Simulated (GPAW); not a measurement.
# KI (Fm-3m) in GPAW: notebook, part 2 of 2

GPAW 26.7.0. Earlier steps stand in the parts before.

### 3 Equation of state, LDA

run.py

```python
from ase import Atoms
from ase.eos import EquationOfState
from ase.io import Trajectory
from ase.units import GPa
from gpaw import GPAW, PW

atoms = Atoms(['I', 'K'],
              cell=[[0.0, 3.532775, 3.532775],
                    [3.532775, 0.0, 3.532775],
                    [3.532775, 3.532775, 0.0]],
              scaled_positions=[[0.5, 0.5, 0.5],
                                [0.0, 0.0, 0.0]],
              pbc=True)

traj = Trajectory('eos.traj', 'w')
volumes, energies = [], []
for x in [0.94, 0.96, 0.98, 1.0, 1.02, 1.04, 1.06]:
    a = atoms.copy()
    a.set_cell(atoms.cell * x**(1 / 3), scale_atoms=True)
    calc = GPAW(mode=PW(600),
                xc='LDA',
                kpts={'size': (7, 7, 7), 'gamma': True},
                occupations={'name': 'fermi-dirac', 'width': 0.05},
                nbands=16,
                convergence={'density': 1e-05, 'energy': 1e-05},
                maxiter=150,
                txt=f'eos-{x:.2f}.txt')
    a.calc = calc
    energies.append(a.get_potential_energy(force_consistent=True))
    volumes.append(a.get_volume())
    p = -a.get_stress()[:3].mean() / GPa
    calc.write(f'eos-{x:.2f}.gpw')
    traj.write(a)
    print(f'{x:.2f} {volumes[-1]:10.4f} A^3 {energies[-1]:14.6f} eV {p:9.3f} GPa', flush=True)

v0, e0, B = EquationOfState(volumes, energies, eos='birchmurnaghan').fit()
print(f'V0 = {v0:.4f} A^3, E0 = {e0:.6f} eV, B0 = {B / GPa:.2f} GPa')
```

Potentials or basis: the program's PAW data sets (release 1.2.1) made for this functional, pw.

Command:

```bash
OMP_NUM_THREADS=1 python run.py
```

The log of the run:

```text
__  _  _
 | _ |_)|_||  |
 |__||  | ||/\| - 26.7.0

Input parameters:
  mode=PW(ecut=600.0),
  convergence={'density': 1e-05, 'energy': 1e-05},
  kpts=MonkhorstPack(size=(7, 7, 7), gamma=True),
  maxiter=150,
  nbands=16,
  occupations=Occupations(name='fermi-dirac', width=0.05),
  xc=XC(name='LDA')

Diagonalizing LCAO Hamiltonian
Converting LCAO to pw mode

                  I

       K

Atoms  # Å, Bohr magnetons
|   | symbol |        x |        y |        z |    initial magnetic moments |
|---|--------|----------|----------|----------|-----------------------------|
| 0 |      I | 3.460657 | 3.460657 | 3.460657 | ( 0.0000,  0.0000,  0.0000) |
| 1 |      K | 0.000000 | 0.000000 | 0.000000 | ( 0.0000,  0.0000,  0.0000) |

Unit cell  # Å
| periodic |        x |        y |        z |  lengths |    angles |
|----------|----------|----------|----------|----------|-----------|
|      yes | 0.000000 | 3.460657 | 3.460657 | 4.894109 | 60.000000 |
|      yes | 3.460657 | 0.000000 | 3.460657 | 4.894109 | 60.000000 |
|      yes | 3.460657 | 3.460657 | 0.000000 | 4.894109 | 60.000000 |

Number of symmetries: 48
Symmetry operations  # r_c * U_cc + t_c -> r_c
|    | kind |            matrix            |
|----|------|------------------------------|
|  0 |  σ   |  1, 0, 0,  1, 0,-1,  1,-1, 0 |
|  1 |  C2  |  1, 0, 0,  1,-1, 0,  1, 0,-1 |
|  2 |  E   |  1, 0, 0,  0, 1, 0,  0, 0, 1 |
|  3 |  σ   |  1, 0, 0,  0, 0, 1,  0, 1, 0 |
|  4 |  C4  |  1, 0,-1,  1, 0, 0,  1,-1, 0 |
|  5 |  S6  |  1, 0,-1,  1,-1, 0,  1, 0, 0 |
|  6 |  σ   |  1, 0,-1,  0, 1,-1,  0, 0,-1 |
|  7 |  C3  |  1, 0,-1,  0, 0,-1,  0, 1,-1 |
|  8 |  S6  |  1,-1, 0,  1, 0, 0,  1, 0,-1 |
|  9 |  C4  |  1,-1, 0,  1, 0,-1,  1, 0, 0 |
| 10 |  C3  |  1,-1, 0,  0,-1, 1,  0,-1, 0 |
| 11 |  σ   |  1,-1, 0,  0,-1, 0,  0,-1, 1 |
| 12 |  σ   |  0, 1, 0,  1, 0, 0,  0, 0, 1 |
| 13 |  C4  |  0, 1, 0,  0, 1,-1, -1, 1, 0 |
| 14 |  C3  |  0, 1, 0,  0, 0, 1,  1, 0, 0 |
| 15 |  S6  |  0, 1, 0, -1, 1, 0,  0, 1,-1 |
| 16 |  C2  |  0, 1,-1,  1, 0,-1,  0, 0,-1 |
| 17 |  σ   |  0, 1,-1,  0, 1, 0, -1, 1, 0 |
| 18 |  S4  |  0, 1,-1,  0, 0,-1,  1, 0,-1 |
| 19 |  C4  |  0, 1,-1, -1, 1, 0,  0, 1, 0 |
| 20 |  C3  |  0, 0, 1,  1, 0, 0,  0, 1, 0 |
| 21 |  σ   |  0, 0, 1,  0, 1, 0,  1, 0, 0 |
| 22 |  S6  |  0, 0, 1,  0,-1, 1, -1, 0, 1 |
| 23 |  C4  |  0, 0, 1, -1, 0, 1,  0,-1, 1 |
| 24 |  S4  |  0, 0,-1,  1, 0,-1,  0, 1,-1 |
| 25 |  C3  |  0, 0,-1,  0, 1,-1,  1, 0,-1 |
| 26 |  C2  |  0, 0,-1,  0,-1, 0, -1, 0, 0 |
| 27 |  S6  |  0, 0,-1, -1, 0, 0,  0,-1, 0 |
| 28 |  S4  |  0,-1, 1,  1,-1, 0,  0,-1, 0 |
| 29 |  C4  |  0,-1, 1,  0, 0, 1, -1, 0, 1 |
| 30 |  C2  |  0,-1, 1,  0,-1, 0,  1,-1, 0 |
| 31 |  σ   |  0,-1, 1, -1, 0, 1,  0, 0, 1 |
| 32 |  C3  |  0,-1, 0,  1,-1, 0,  0,-1, 1 |
| 33 |  S6  |  0,-1, 0,  0, 0,-1, -1, 0, 0 |
| 34 |  S4  |  0,-1, 0,  0,-1, 1,  1,-1, 0 |
| 35 |  C2  |  0,-1, 0, -1, 0, 0,  0, 0,-1 |
| 36 |  C2  | -1, 1, 0,  0, 1, 0,  0, 1,-1 |
| 37 |  S6  | -1, 1, 0,  0, 1,-1,  0, 1, 0 |
| 38 |  S4  | -1, 1, 0, -1, 0, 1, -1, 0, 0 |
| 39 |  C3  | -1, 1, 0, -1, 0, 0, -1, 0, 1 |
| 40 |  S6  | -1, 0, 1,  0, 0, 1,  0,-1, 1 |
| 41 |  C2  | -1, 0, 1,  0,-1, 1,  0, 0, 1 |
| 42 |  C3  | -1, 0, 1, -1, 1, 0, -1, 0, 0 |
| 43 |  S4  | -1, 0, 1, -1, 0, 0, -1, 1, 0 |
| 44 |  C2  | -1, 0, 0,  0, 0,-1,  0,-1, 0 |
| 45 |  i   | -1, 0, 0,  0,-1, 0,  0, 0,-1 |
| 46 |  σ   | -1, 0, 0, -1, 1, 0, -1, 0, 1 |
| 47 |  C2  | -1, 0, 0, -1, 0, 1, -1, 1, 0 |

BZ-sampling:
  Number of BZ points: 343
  Number of IBZ points: 20

  Monkhorst-Pack size: [7, 7, 7]
  Monkhorst-Pack shift: [0, 0, 0]

K-points  # in reciprocal-cell coordinates
|     |                                coordinates |     weight |
|-----|--------------------------------------------|------------|
|   0 | (  0.00000000,   0.00000000,   0.00000000) | 0.00291545 |
|   1 | (  0.14285714,   0.14285714,   0.00000000) | 0.01749271 |
|   2 | (  0.14285714,   0.14285714,   0.14285714) | 0.02332362 |
|   3 | (  0.28571429,   0.14285714,   0.14285714) | 0.03498542 |
|   4 | (  0.28571429,   0.28571429,   0.00000000) | 0.01749271 |
|   5 | (  0.28571429,   0.28571429,   0.14285714) | 0.06997085 |
|   6 | (  0.28571429,   0.28571429,   0.28571429) | 0.02332362 |
|   7 | (  0.42857143,  -0.28571429,  -0.28571429) | 0.03498542 |
|   8 | (  0.42857143,   0.28571429,  -0.42857143) | 0.13994169 |
|   9 | (  0.42857143,   0.28571429,  -0.28571429) | 0.06997085 |
| ... |                                            |            |
|  19 | (  0.42857143,   0.42857143,   0.42857143) | 0.02332362 |

Plane wave coefficients: 2775
Cutoff: 600.0 eV

Spin-components: 1 (collinear spins)
Bands:           16
Projectors:      10
Spin-degeneracy: 2
Datatype:        complex128

Parallelization:
  kpt:    1
  domain: 1
  band:   1

Density:
  Valence electrons: 16.0
  Components: 1
  Grid points: [28 28 28]
  Charge: 0.0  # |e|

Potential:
  Grid points: [28 28 28]

species:
  I:
    name:    Iodine
    Z:       53.0
    valence: 7
    core:    46
    charge:  0.0  # [|e|]
    compensation charges:
      type: gauss
      rc: 0.37  # [Å]
      lmax: 2
    cutoffs:
      filter: 2.06  # [Å]
      core: 2.90  # [Å]
    projectors
    | kind |    occ | energy [eV] | rcut [Å] |
    |------|--------|-------------|----------|
    |   5s |  2.000 |     -17.626 |    1.164 |
    |   5p |  5.000 |      -7.241 |    1.164 |
    |    s |        |       9.585 |    1.164 |
    |    p |        |      19.970 |    1.164 |
    |    d |        |       0.000 |    1.164 |

    Using partial waves for I as LCAO basis

  K:
    name:    Potassium
    Z:       19.0
    valence: 9
    core:    10
    charge:  0.0  # [|e|]
    compensation charges:
      type: gauss
      rc: 0.35  # [Å]
      lmax: 2
    cutoffs:
      filter: 1.91  # [Å]
      core: 1.27  # [Å]
    projectors
    | kind |    occ | energy [eV] | rcut [Å] |
    |------|--------|-------------|----------|
    |   3s |  2.000 |     -35.177 |    1.122 |
    |   4s |  1.000 |      -2.428 |    1.122 |
    |   3p |  6.000 |     -18.839 |    1.106 |
    |    p |        |       8.373 |    1.106 |
    |    d |        |       0.000 |    0.937 |

    Using partial waves for K as LCAO basis

Reference energy: -209724.155214  # eV

eigensolver:
  PPCG
  Converge bands: occupied
  niter=2

density mixing:
  MSR1-Mixer
  Pratt-step length: 0.05
  Maximum mixing coefficient: 0.75
  Old densities: 10
  SVD Regularization: 0.005
  Good broyden scale: 1.0
  Trust region scale: 1.0
  Backstep threshold: 4.0
  History deletion threshold: 6.0
  Fourier metric: weight=20.0, sigma=0.015

occupation numbers:
  Fermi-Dirac:
    width: 0.0500  # eV

poisson solver:
  ecut: 4800.0  # eV

xc functional:
  name: None

convergence criteria:
- Maximum integral of absolute [dens]ity change: 1e-05 electrons / valence electron
- Maximum [total energy] change in last 3 cyles: 1e-05 eV / valence electron
- Maximum integral of absolute [eigenst]ate change: 4e-08 eV^2 / valence electron
maximum number of iterations: 150

SCF iterations
|iter     | |      energy | eigst |  dens |
|---------|-|-------------|-------|-------|
|iter:   1| |   -6.445760 | -0.25 |       |
|iter:   2| |   -6.438719 | -2.24 | -1.40 |
|iter:   3| |   -6.369070 | -2.36 | -1.43 |
|iter:   4| |   -6.366462 | -3.48 | -1.81 |
|iter:   5| |   -6.366393 | -4.77 | -2.24 |
|iter:   6| |   -6.366397c| -6.19 | -2.92 |
|iter:   7| |   -6.366397c| -7.81c| -3.80 |
|iter:   8| |   -6.366397c| -7.95c| -4.24 |
|iter:   9| |   -6.366397c| -9.14c| -5.78c|

Converged in 9 steps
Energy contributions relative to reference atoms: (reference = -209724.155214)

Energy contributions:
  Kinetic:           3.976604
  Coulomb:          -3.406568
  Zero:             -0.678035
  External:          0.000000
  Xc:               -6.258398
  Entropy:           0.000000
  Spinorbit:         0.000000
  ----------------------------
  Free energy:      -6.366397
  Extrapolated:     -6.366397

dipole moment: (-25.145844, -25.145844, -25.145844)  # |e|*Ang

Fermi level: 2.350
Eigenvalues  # (at kpt = [0.000, 0.000, 0.000])
| band index |      eig [eV] | occ [0-2] |
|------------|---------------|-----------|
|          0 |       -27.466 |     2.000 |
|          1 |       -11.197 |     2.000 |
|          2 |       -11.197 |     2.000 |
|          3 |       -11.197 |     2.000 |
|          4 |       -10.093 |     2.000 |
|          5 |         0.597 |     2.000 |
[... 8 lines left out ...]
|         14 |        10.225 |     0.000 |
|         15 |        13.521 |     0.000 |

Gap: 3.763 eV
Transition (v -> c):
  (s=0, k=0, n=7, [0.00, 0.00, 0.00]) -> (s=0, k=0, n=8, [0.00, 0.00, 0.00])
No difference between direct/indirect transitions

Stress tensor  # eV/Ang^3
|        x |         y |         z |
|----------|-----------|-----------|
| 0.004113 |  0.000000 |  0.000000 |
| 0.000000 |  0.004113 | -0.000000 |
| 0.000000 | -0.000000 |  0.004113 |

# Writing to eos-0.94.gpw (mode='')
```

Results:

| Property | Result |
| --- | --- |
| Equilibrium volume | 39.61 Å³/atom (rough: see the caveat) |
| Bulk modulus | 16.1 GPa (rough) |

Energy against volume, from the lowest point:
```
volume (Å³/atom)  energy (meV/atom)
          41.445               0.00
          42.327               4.29
          43.209               9.88
          44.091              16.60
          44.973              24.32
          45.854              32.89
          46.736              42.21
```

Caveat: the minimum lies near or beyond the end of the volumes run.

### 4 Band structure, r2SCAN

run.py

```python
from ase import Atoms
from ase.dft.bandgap import bandgap
from ase.io import write
from ase.units import GPa
from gpaw import GPAW, PW

atoms = Atoms(['I', 'K'],
              cell=[[0.0, 3.532775, 3.532775],
                    [3.532775, 0.0, 3.532775],
                    [3.532775, 3.532775, 0.0]],
              scaled_positions=[[0.5, 0.5, 0.5],
                                [0.0, 0.0, 0.0]],
              pbc=True)

calc = GPAW(mode=PW(600),
            xc='MGGA_X_R2SCAN+MGGA_C_R2SCAN',
            kpts={'size': (7, 7, 7), 'gamma': True},
            occupations={'name': 'fermi-dirac', 'width': 0.05},
            nbands=16,
            convergence={'density': 1e-05, 'energy': 1e-05},
            maxiter=150,
            txt='gpaw.txt')
atoms.calc = calc
energy = atoms.get_potential_energy()
forces = atoms.get_forces()
stress = atoms.get_stress()
calc.write('gs.gpw')
write('result.traj', atoms)
print(f'Energy: {energy:.6f} eV')
print('Forces (eV/A):')
print(forces.round(4))
print('Stress (GPa):', (stress / GPa).round(3))
print('Fermi level:', round(calc.get_fermi_level(), 4), 'eV')
print(f'Gap: {bandgap(calc)[0]:.4f} eV, direct: {bandgap(calc, direct=True)[0]:.4f} eV')

path = atoms.cell.bandpath('GXWKGLUWLK,UX', npoints=100, eps=1e-4)
bs_calc = calc.fixed_density(kpts=path, symmetry='off', nbands=31,
                             convergence={'bands': 'CBM+6.0', 'eigenstates': 1e-6}, txt='bands.txt')
bs = bs_calc.band_structure()
bs.write('bs.json')
print(f'Gap on the path: {bandgap(bs_calc)[0]:.4f} eV')
```

Potentials or basis: GPAW PAW data sets (gpaw-data 1.2.1), pw.

Command:

```bash
OMP_NUM_THREADS=1 python run.py
```

It converged, with:

```yaml
Free_energy: -26.3460 eV
Pressure: 0.1 GPa
Band_gap_on_the_k_mesh: 4.62 eV, direct
Band_gap_along_the_path: 4.62 eV, direct
```

Levels at the corners of the path, in eV from the valence-band top:
```
point  band 5  band 6  band 7  band 8  band 9  band 10  band 11  band 12
    Γ  -10.78    0.00    0.00    0.00    4.62     7.06     7.06     7.06
    X  -10.62   -1.02   -0.37   -0.37    5.39     6.51     8.83     9.45
    W  -10.56   -0.74   -0.74   -0.59    6.98     6.98     7.39     8.99
    K  -10.57   -0.87   -0.75   -0.38    6.10     7.37     8.19     9.08
    Γ  -10.78    0.00    0.00    0.00    4.62     7.06     7.06     7.06
    L  -10.49   -1.32   -0.33   -0.33    6.03     8.34     8.78     8.78
    U  -10.57   -0.87   -0.75   -0.38    6.10     7.37     8.19     9.08
    W  -10.56   -0.74   -0.74   -0.59    6.98     6.98     7.39     8.99
    L  -10.49   -1.32   -0.33   -0.33    6.03     8.34     8.78     8.78
    K  -10.57   -0.87   -0.75   -0.38    6.10     7.37     8.19     9.08
    U  -10.57   -0.87   -0.75   -0.38    6.10     7.37     8.19     9.08
    X  -10.62   -1.02   -0.37   -0.37    5.39     6.51     8.83     9.45
```

Caveat: the PAW data sets were made with another functional, which shifts forces and pressure a little; spin-orbit coupling is left out, which moves the levels of the heavy elements.

### 5 For comparison

An earlier run on the cell as given: functional PBEsol; potentials or basis PAW data sets generated in the run's folder for this functional; cutoff 600 eV; basis pw; k mesh 7 × 7 × 7; occupations fermi-dirac, width 0.05 eV; no spin polarisation.

- Pressure: -0.3 GPa
- Band gap on the k mesh: 3.83 eV, direct

### 6 Summary

```tsv
task	level	potentials or basis	band path	band points	gap on the mesh (eV)	pressure (GPa)
band structure	PBEsol	PAW data sets generated in the run's folder for this functional, pw	GXWKGLUWLK,UX	100	3.83	-0.3
equation of state	LDA	the program's PAW data sets (release 1.2.1) made for this functional, pw	-	-	-	-
band structure	r2SCAN	GPAW PAW data sets (gpaw-data 1.2.1), pw	GXWKGLUWLK,UX	100	4.62	0.1
single point	PBEsol	PAW data sets generated in the run's folder for this functional, pw	-	-	3.83	-0.3
```

Alike in all rows: no spin polarisation; cell as given; k mesh 7 × 7 × 7; cutoff (eV) 600; smearing fermi-dirac 0.05 eV.

Caveats: spin-orbit coupling is left out, which moves the levels of the heavy elements (some runs); the minimum lies near or beyond the end of the volumes run (some runs); the PAW data sets were made with another functional, which shifts forces and pressure a little (some runs); an odd mesh through Γ misses points on the zone boundary, where band edges often lie (some runs).

Total energies depend on the potentials used, so only differences within one code and one set of settings carry meaning.

### 7 Comparison with measurements

Step 2. Against the measured gap of KI, 6.32 eV (a printed reference work, monograph), the calculated 3.83 eV is off by -2.49 eV. Spin-orbit coupling on I is left out. The value is that of PBEsol, without temperature or zero-point motion. Semilocal functionals fall short of measured gaps as a rule.

Step 4. A measured gap of KI is 6.32 eV (a printed reference work, monograph); the calculated 4.62 eV misses it by -1.70 eV. Spin-orbit coupling on I is left out. The value is that of r2SCAN, without temperature or zero-point motion.
